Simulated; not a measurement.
AgBr, one cell by several methods

```
Ag Br
1.0
     0.00000    2.89217    2.89217
     2.89217    0.00000    2.89217
     2.89217    2.89217    0.00000
Ag Br
1 1
Direct
  0.00000 0.00000 0.00000
  0.50000 0.50000 0.50000
```

Atom numbers follow the list: Ag1, Br2.

The cell is the one relaxed in the Materials Project (mp-23231), not relaxed further here; entries there can be hypothetical.

Methods: DFT, r2SCAN, PAW with the program's default frozen-core files, scalar-relativistic; DFT, r2SCAN, all-electron PAW with datasets made for the crystal, scalar-relativistic; DFT, r2SCAN, all-electron LAPW, scalar-relativistic.

For PAW: a Γ-centred 7×7×7 k mesh, Fermi–Dirac smearing of 0.02 eV, cutoff 500 eV, no spin polarisation; the PAW files were made with PBE, and the program remakes their frozen cores for this functional. The crystal-made all-electron datasets (AE datasets) take a cutoff of 240 eV at this cell. LAPW targets a basis error of 1 meV/atom. The runs share mesh, smearing and spin set-up. Plane-wave (PAW) pressures include the program's estimate of the Pulay term.

Stress and pressure are positive in compression.

Levels count from the top of the valence band.

| quantity | PAW | AE datasets | LAPW |
| --- | --- | --- | --- |
| pressure (GPa) | 0.01 | 0.03 | 0.02 |
| band gap (eV) | 1.293 | 1.296 | 1.296 |
| highest filled level at Γ (eV) | -1.914 | -1.914 | -1.914 |
| lowest empty level at Γ (eV) | 1.293 | 1.296 | 1.296 |
| highest filled level at X (eV) | -2.211 | -2.209 | -2.209 |
| lowest empty level at X (eV) | 2.236 | 2.244 | 2.244 |
| highest filled level at U (eV) | -1.153 | -1.152 | -1.152 |
| lowest empty level at U (eV) | 3.555 | 3.561 | 3.561 |

PAW's pressure differs from the LAPW value by about 0.01 GPa or less.

Run times: 3 timed runs behind this (inputs of 2 atoms) took 24 to 30 s of wall time each, on one thread of Arm Neoverse N1. Launch command: `dft run input.yaml --threads 1 --pin off --max-ram 2048MiB --backend cpu --events-out ev --progress --plain --runs-dir out`. The hosts were shared, so the times are rough. The program was a development build.
